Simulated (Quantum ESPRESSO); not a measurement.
# SrNbO3 (Pm-3m) in Quantum ESPRESSO: phonons with LDA

Aim: the phonons of SrNbO3 with LDA.

Everything below comes from runs of Quantum ESPRESSO 7.5. Logs are shortened: lines on timing, memory, paths and dates and some standing lists are left out, and cuts for length are marked.

## 1. Starting point

It takes space group Pm-3m (No. 221, cubic). The conventional cell has a = 4.070 Å, b = 4.070 Å, c = 4.070 Å, α = 90.00°, β = 90.00°, γ = 90.00°. Around Nb (site symmetry m-3m) lie 6 O at 2.03 Å. Sr (site symmetry m-3m) is surrounded by 12 O at 2.88 Å. Around O (site symmetry 4/mmm) lie 2 Nb at 2.03 Å.

The cell comes from a database or a generator and needn't be the stable form of this composition.

## 2. Phonons, LDA

Input file pw.in:

```
&CONTROL
  calculation = 'scf'
  prefix = 'pwscf'
  outdir = './tmp'
  pseudo_dir = './pseudo'
  tprnfor = .true.
  tstress = .true.
  disk_io = 'low'
/
&SYSTEM
  ibrav = 0
  nat = 5
  ntyp = 3
  ecutwfc = 52
  ecutrho = 312
  nbnd = 29
  occupations = 'smearing'
  smearing = 'mv'
  degauss = 0.01999163
/
&ELECTRONS
  conv_thr = 1d-09
  electron_maxstep = 120
  mixing_beta = 0.5
/
ATOMIC_SPECIES
Nb    92.9064 Nb.LDA_PW-JTH.UPF
Sr    87.6200 Sr.LDA_PW-JTH.UPF
O     15.9990 O.LDA_PW-JTH.UPF
CELL_PARAMETERS angstrom
   4.0696897567    0.0000000000    0.0000000000
   0.0000000000    4.0696897567    0.0000000000
   0.0000000000    0.0000000000    4.0696897567
ATOMIC_POSITIONS crystal
Nb     0.0000000000    0.0000000000    0.0000000000
Sr     0.5000000000    0.5000000000    0.5000000000
O      0.5000000000    0.0000000000    0.0000000000
O      0.0000000000    0.0000000000    0.5000000000
O      0.0000000000    0.5000000000    0.0000000000
K_POINTS automatic
7 7 7 0 0 0
```

Input file relax.in:

```
&CONTROL
  calculation = 'vc-relax'
  prefix = 'pwscf'
  outdir = './tmp'
  pseudo_dir = './pseudo'
  tprnfor = .true.
  tstress = .true.
  disk_io = 'low'
  nstep = 40
  forc_conv_thr = 0.0001
  etot_conv_thr = 1d-06
/
&SYSTEM
  ibrav = 0
  nat = 5
  ntyp = 3
  ecutwfc = 52
  ecutrho = 312
  nbnd = 29
  occupations = 'smearing'
  smearing = 'mv'
  degauss = 0.01999163
/
&ELECTRONS
  conv_thr = 1d-09
  electron_maxstep = 120
  mixing_beta = 0.5
/
&IONS
  ion_dynamics = 'bfgs'
/
&CELL
  cell_dynamics = 'bfgs'
  press = 0
  press_conv_thr = 0.2
/
ATOMIC_SPECIES
Nb    92.9064 Nb.LDA_PW-JTH.UPF
Sr    87.6200 Sr.LDA_PW-JTH.UPF
O     15.9990 O.LDA_PW-JTH.UPF
CELL_PARAMETERS angstrom
   4.0696897567    0.0000000000    0.0000000000
   0.0000000000    4.0696897567    0.0000000000
   0.0000000000    0.0000000000    4.0696897567
ATOMIC_POSITIONS crystal
Nb     0.0000000000    0.0000000000    0.0000000000
Sr     0.5000000000    0.5000000000    0.5000000000
O      0.5000000000    0.0000000000    0.0000000000
O      0.0000000000    0.0000000000    0.5000000000
O      0.0000000000    0.5000000000    0.0000000000
K_POINTS automatic
7 7 7 0 0 0
```

Input file scf2.in:

```
&CONTROL
  calculation = 'scf'
  prefix = 'pwscf'
  outdir = './tmp'
  pseudo_dir = './pseudo'
  tprnfor = .true.
  tstress = .true.
  disk_io = 'low'
/
&SYSTEM
  ibrav = 0
  nat = 5
  ntyp = 3
  ecutwfc = 52
  ecutrho = 312
  nbnd = 29
  occupations = 'smearing'
  smearing = 'mv'
  degauss = 0.01999163
/
&ELECTRONS
  conv_thr = 1d-13
  electron_maxstep = 120
  mixing_beta = 0.5
  startingpot = 'file'
  startingwfc = 'file'
/
ATOMIC_SPECIES
Nb    92.9064 Nb.LDA_PW-JTH.UPF
Sr    87.6200 Sr.LDA_PW-JTH.UPF
O     15.9990 O.LDA_PW-JTH.UPF
CELL_PARAMETERS angstrom
   3.9781409935    0.0000000000    0.0000000000
   0.0000000000    3.9781409935    0.0000000000
   0.0000000000    0.0000000000    3.9781409935
ATOMIC_POSITIONS crystal
Nb     0.0000000000    0.0000000000    0.0000000000
Sr     0.5000000000    0.5000000000    0.5000000000
O      0.5000000000    0.0000000000    0.0000000000
O      0.0000000000    0.0000000000    0.5000000000
O      0.0000000000    0.5000000000    0.0000000000
K_POINTS automatic
7 7 7 0 0 0
```

Input file ph.in:

```
phonons of SrNbO3
&INPUTPH
  prefix = 'pwscf'
  outdir = './tmp'
  tr2_ph = 1d-18
  fildyn = 'dyn'
  niter_ph = 90
  alpha_mix(1) = 0.4
/
0.0000000000 0.0000000000 0.0000000000
```

Input file dynmat.in:

```
&INPUT
  fildyn = 'dyn'
  asr = 'crystal'
  filout = 'dynmat.disp'
  fileig = 'dynmat.eig'
/
```

Potentials or basis: JTH 2.0 LDA.

Run with:

```
> OMP_NUM_THREADS=1 pw.x -in pw.in > pw.out
> OMP_NUM_THREADS=1 pw.x -in relax.in > relax.out
> OMP_NUM_THREADS=1 pw.x -in scf2.in > scf2.out
> OMP_NUM_THREADS=1 ph.x -in ph.in > ph.out
> OMP_NUM_THREADS=1 dynmat.x -in dynmat.in > dynmat.out
```

pw.out:

```text
This program is part of the open-source Quantum ESPRESSO suite
     for quantum simulation of materials; please cite
         "P. Giannozzi et al., J. Phys.:Condens. Matter 21 395502 (2009);
         "P. Giannozzi et al., J. Phys.:Condens. Matter 29 465901 (2017);
         "P. Giannozzi et al., J. Chem. Phys. 152 154105 (2020);
     in publications or presentations arising from this work. More details at

     file Nb.LDA_PW-JTH.UPF: wavefunction(s)  5S 5P 4D 0D renormalized
     file Sr.LDA_PW-JTH.UPF: wavefunction(s)  5S 0P 4D 0D renormalized
     file O.LDA_PW-JTH.UPF: wavefunction(s)  0S 2P 0P renormalized
     Message from routine setup:
     using ibrav=0 with symmetry is DISCOURAGED, use correct ibrav instead

     G-vector sticks info
     --------------------
     sticks:   dense  smooth     PW     G-vecs:    dense   smooth      PW
     Sum        1473     973    293                42379    22983    3743

     Using Slab Decomposition

     bravais-lattice index     =            0
     lattice parameter (alat)  =       7.6906  a.u.
     unit-cell volume          =     454.8629 (a.u.)^3
     number of atoms/cell      =            5
     number of atomic types    =            3
     number of electrons       =        41.00
     number of Kohn-Sham states=           29
     kinetic-energy cutoff     =      52.0000  Ry
     charge density cutoff     =     312.0000  Ry
     scf convergence threshold =      1.0E-09
     mixing beta               =       0.5000
     number of iterations used =            8  plain     mixing
     Exchange-correlation= SLA PW NOGX NOGC
                           (   1   4   0   0   0   0   0)

     celldm(1)=   7.690599  celldm(2)=   0.000000  celldm(3)=   0.000000
     celldm(4)=   0.000000  celldm(5)=   0.000000  celldm(6)=   0.000000

     crystal axes: (cart. coord. in units of alat)
               a(1) = (   1.000000   0.000000   0.000000 )
               a(2) = (   0.000000   1.000000   0.000000 )
               a(3) = (   0.000000   0.000000   1.000000 )

     reciprocal axes: (cart. coord. in units 2 pi/alat)
               b(1) = (  1.000000  0.000000  0.000000 )
               b(2) = (  0.000000  1.000000  0.000000 )
               b(3) = (  0.000000  0.000000  1.000000 )

     PseudoPot. # 1 for Nb read from file:
     Nb.LDA_PW-JTH.UPF
     Pseudo is Projector augmented-wave + core cor, Zval = 13.0
     Generated using ATOMPAW code
     Shape of augmentation charge: BESSEL
     Using radial grid of 1074 points,  6 beta functions with:
                l(1) =   0
                l(2) =   0
                l(3) =   1
                l(4) =   1
                l(5) =   2
                l(6) =   2
     Q(r) pseudized with 0 coefficients

     PseudoPot. # 2 for Sr read from file:
     Sr.LDA_PW-JTH.UPF
     Pseudo is Projector augmented-wave + core cor, Zval = 10.0
     Generated using ATOMPAW code
     Shape of augmentation charge: SINC**2
     Using radial grid of 1068 points,  6 beta functions with:
                l(1) =   0
                l(2) =   0
                l(3) =   1
                l(4) =   1
                l(5) =   2
                l(6) =   2
     Q(r) pseudized with 0 coefficients

     PseudoPot. # 3 for O  read from file:
     O.LDA_PW-JTH.UPF
     Pseudo is Projector augmented-wave + core cor, Zval =  6.0
     Generated using ATOMPAW code
     Shape of augmentation charge: SINC**2
     Using radial grid of  943 points,  4 beta functions with:
                l(1) =   0
                l(2) =   0
                l(3) =   1
                l(4) =   1
     Q(r) pseudized with 0 coefficients

     atomic species   valence    mass     pseudopotential
     Nb               13.00    92.90640     Nb( 1.00)
     Sr               10.00    87.62000     Sr( 1.00)
     O                 6.00    15.99900     O ( 1.00)

     48 Sym. Ops., with inversion, found

   Cartesian axes

     site n.     atom                  positions (alat units)
         1        Nb     tau(   1) = (   0.0000000   0.0000000   0.0000000  )
         2        Sr     tau(   2) = (   0.5000000   0.5000000   0.5000000  )
         3        O      tau(   3) = (   0.5000000   0.0000000   0.0000000  )
         4        O      tau(   4) = (   0.0000000   0.0000000   0.5000000  )
         5        O      tau(   5) = (   0.0000000   0.5000000   0.0000000  )

     number of k points=    20  Marzari-Vanderbilt smearing, width (Ry)=  0.0200
                       cart. coord. in units 2pi/alat
        k(    1) = (   0.0000000   0.0000000   0.0000000), wk =   0.0058309
        k(    2) = (   0.0000000   0.0000000   0.1428571), wk =   0.0349854
        k(    3) = (   0.0000000   0.0000000   0.2857143), wk =   0.0349854
        k(    4) = (   0.0000000   0.0000000   0.4285714), wk =   0.0349854
        k(    5) = (   0.0000000   0.1428571   0.1428571), wk =   0.0699708
        k(    6) = (   0.0000000   0.1428571   0.2857143), wk =   0.1399417
[... 12 lines left out ...]
        k(   19) = (   0.2857143   0.4285714   0.4285714), wk =   0.1399417
        k(   20) = (   0.4285714   0.4285714   0.4285714), wk =   0.0466472

     Dense  grid:    42379 G-vectors     FFT dimensions: (  45,  45,  45)

     Smooth grid:    22983 G-vectors     FFT dimensions: (  36,  36,  36)

     Check: negative core charge=   -0.000006

     Initial potential from superposition of free atoms

     starting charge      40.9740, renormalised to      41.0000
     Starting wfcs are   60 randomized atomic wfcs

     Self-consistent Calculation

     iteration #  1     ecut=    52.00 Ry     beta= 0.50
     Davidson diagonalization with overlap
     ethr =  1.00E-02,  avg # of iterations =  2.0

     total energy              =    -701.00240180 Ry
     estimated scf accuracy    <       1.89420426 Ry

     iteration #  2     ecut=    52.00 Ry     beta= 0.50
     Davidson diagonalization with overlap
     ethr =  4.62E-03,  avg # of iterations =  2.9

     total energy              =    -701.48417058 Ry
     estimated scf accuracy    <       1.28572293 Ry

     iteration #  3     ecut=    52.00 Ry     beta= 0.50
     Davidson diagonalization with overlap
     ethr =  3.14E-03,  avg # of iterations =  2.1

     total energy              =    -701.73249499 Ry
     estimated scf accuracy    <       0.02010023 Ry

     iteration #  4     ecut=    52.00 Ry     beta= 0.50
     Davidson diagonalization with overlap
     ethr =  4.90E-05,  avg # of iterations =  4.0

     total energy              =    -701.73816972 Ry
     estimated scf accuracy    <       0.00414092 Ry

     iteration #  5     ecut=    52.00 Ry     beta= 0.50
     Davidson diagonalization with overlap
     ethr =  1.01E-05,  avg # of iterations =  4.9
[... 29 lines left out ...]
     total energy              =    -701.73898071 Ry
     estimated scf accuracy    <       0.00000629 Ry

     iteration # 10     ecut=    52.00 Ry     beta= 0.50
     Davidson diagonalization with overlap
     ethr =  1.53E-08,  avg # of iterations =  2.5

     total energy              =    -701.73898123 Ry
     estimated scf accuracy    <       0.00000038 Ry

     iteration # 11     ecut=    52.00 Ry     beta= 0.50
     Davidson diagonalization with overlap
     ethr =  9.33E-10,  avg # of iterations =  4.3

     total energy              =    -701.73898133 Ry
     estimated scf accuracy    <          2.7E-09 Ry

     iteration # 12     ecut=    52.00 Ry     beta= 0.50
     Davidson diagonalization with overlap
     ethr =  6.50E-12,  avg # of iterations =  3.5

     End of self-consistent calculation

          k = 0.0000 0.0000 0.0000 (  2897 PWs)   bands (ev):

   -43.8931 -23.6155 -20.1239 -20.1239 -20.1239  -7.4934  -6.9304  -6.9304
    -5.6123  -5.6123  -5.6123   6.9853   6.9853   6.9853   8.0614   8.0614
     8.0614   8.6870   8.6870   8.6870  11.4532  11.4532  11.4532  14.0826
    14.3127  14.3127  15.4843  15.4843  17.5242

          k = 0.0000 0.0000 0.1429 (  2893 PWs)   bands (ev):

   -43.8926 -23.6137 -20.1493 -20.1230 -20.1230  -7.5086  -6.9250  -6.8482
    -5.6078  -5.6078  -5.5045   6.6592   6.9472   6.9472   7.8094   7.8094
     7.9170   8.0787   8.6078   8.6078  11.5014  11.9743  11.9743  14.4860
    14.6204  14.6261  15.4883  16.1987  17.3632

          k = 0.0000 0.0000 0.2857 (  2862 PWs)   bands (ev):

   -43.8917 -23.6097 -20.2055 -20.1209 -20.1209  -7.6289  -6.9130  -6.5163
    -5.5974  -5.5974  -5.2978   5.7291   6.8651   6.8651   7.2655   7.3349
     7.3349   7.6243   8.5205   8.5205  11.6163  13.0285  13.0285  15.1758
    15.3007  15.5095  15.6860  17.0103  17.5012

          k = 0.0000 0.0000 0.4286 (  2882 PWs)   bands (ev):

   -43.8909 -23.6065 -20.2497 -20.1193 -20.1193  -7.7417  -6.9032  -6.1787
    -5.5892  -5.5892  -5.1556   4.8898   6.8175   6.8175   6.8852   7.0073
     7.0073   7.4146   8.4759   8.4759  11.7159  13.8778  13.8778  15.4877
    15.7729  15.9021  16.7328  16.9171  17.8468

          k = 0.0000 0.1429 0.1429 (  2895 PWs)   bands (ev):
[... 90 lines left out ...]
          k = 0.2857 0.2857 0.4286 (  2875 PWs)   bands (ev):

   -43.8881 -23.5904 -20.2483 -20.2017 -20.2008  -6.9287  -6.4522  -6.4432
    -5.6952  -5.4314  -5.3087   4.8815   5.3314   5.7039   5.7547   5.8073
     6.2071   8.4067   8.5429   8.7868  13.9076  14.3579  14.4522  16.4397
    16.5319  16.6902  17.2607  17.9478  18.6810

          k = 0.2857 0.4286 0.4286 (  2902 PWs)   bands (ev):

   -43.8874 -23.5863 -20.2472 -20.2471 -20.1994  -6.6527  -6.4195  -6.3521
    -5.7123  -5.4704  -5.4008   4.8179   4.9799   5.2029   5.6801   5.7297
     5.9513   8.6223   8.6537   9.0257  14.4514  14.4761  14.9115  16.0060
    16.4991  16.5735  17.5405  18.2367  18.6006

          k = 0.4286 0.4286 0.4286 (  2893 PWs)   bands (ev):

   -43.8866 -23.5825 -20.2454 -20.2451 -20.2451  -6.3419  -6.1992  -6.1992
    -5.7276  -5.7276  -5.5995   4.8237   4.8237   5.1489   5.3993   5.4864
     5.4864   8.9979   8.9979   9.0705  14.8732  14.9937  14.9937  15.8616
    15.8616  15.9831  18.0356  18.1310  18.1310

     the Fermi energy is    12.5664 ev

!    total energy              =    -701.73898133 Ry
     total all-electron energy =      -701.738981 Ry
     estimated scf accuracy    <          9.0E-10 Ry
     smearing contrib. (-TS)   =       0.00064047 Ry
     internal energy E=F+TS    =    -701.73962180 Ry

     The total energy is F=E-TS. E is the sum of the following terms:
     one-electron contribution =     -62.11632667 Ry
     hartree contribution      =      59.50833488 Ry
     xc contribution           =     -48.60057748 Ry
     ewald contribution        =    -215.66502317 Ry
     one-center paw contrib.   =    -434.86602936 Ry

     convergence has been achieved in  12 iterations

     Forces acting on atoms (cartesian axes, Ry/au):

     atom    1 type  1   force =     0.00000000    0.00000000    0.00000000
     atom    2 type  2   force =     0.00000000    0.00000000    0.00000000
     atom    3 type  3   force =     0.00000000    0.00000000    0.00000000
     atom    4 type  3   force =     0.00000000    0.00000000    0.00000000
     atom    5 type  3   force =     0.00000000    0.00000000    0.00000000

     Total force =     0.000000     Total SCF correction =     0.000000

     Computing stress (Cartesian axis) and pressure

          total   stress  (Ry/bohr**3)                   (kbar)     P=     -120.33
  -0.00081798   0.00000000   0.00000000         -120.33        0.00        0.00
   0.00000000  -0.00081798   0.00000000            0.00     -120.33        0.00
   0.00000000   0.00000000  -0.00081798            0.00        0.00     -120.33

=------------------------------------------------------------------------------=
   JOB DONE.
=------------------------------------------------------------------------------=
```

It took 26 min on 1 thread of Arm Neoverse V1, shared host; peak memory 0.23 GiB.

Results:

```
Free energy                            : -9547.8096 eV
Relaxed volume                         : 12.59 Å³/atom
Relaxed cell                           : a = 3.978 Å, b = 3.978 Å, c = 3.978 Å, α = 90.00°, β = 90.00°, γ = 90.00°
Space group after relaxing (to 0.05 Å) : Pm-3m (No. 221)
Pressure after relaxing                : 0.0 GPa
Band gap on the k mesh                 : none (metal or under the smearing width)
Highest phonon frequency at Γ          : 657 cm⁻¹
```

The path:
```tsv
step	energy change (eV)	largest force (eV/Å)	pressure (GPa)	volume (Å³)
1	0.0000	0.0000	-12.03	67.40
2	-0.1761	0.0000	-1.27	63.35
3	-0.1777	0.0000	0.16	62.91
4	-0.1777	0.0000	0.00	62.96
5	-0.1777	0.0000	0.00	62.96
```

Final structure:
```
Nb Sr O
1.0
     3.97814    0.00000    0.00000
     0.00000    3.97814    0.00000
     0.00000    0.00000    3.97814
Nb Sr O
1 1 3
Cartesian
  0.0000 0.0000 0.0000
  1.9891 1.9891 1.9891
  1.9891 0.0000 0.0000
  0.0000 0.0000 1.9891
  0.0000 1.9891 0.0000
```

Phonon frequencies in cm⁻¹ (negative: imaginary):
```csv
q point,frequencies
"(0.000, 0.000, 0.000)",-2 -2 -2 94 94 94 297 297 297 370 370 370 657 657 657
```

Optical modes at Γ, degenerate ones joined:
| cm⁻¹ | components | symmetry | active in |
| --- | --- | --- | --- |
| 94 | 3 | T1u | IR |
| 297 | 3 | T2u | silent |
| 370 | 3 | T1u | IR |
| 657 | 3 | T1u | IR |

Caveat: the mesh is thin for the phonons of a metal; an odd number of electrons without spin polarisation forces a metal; a magnetic or distorted state may lie lower.
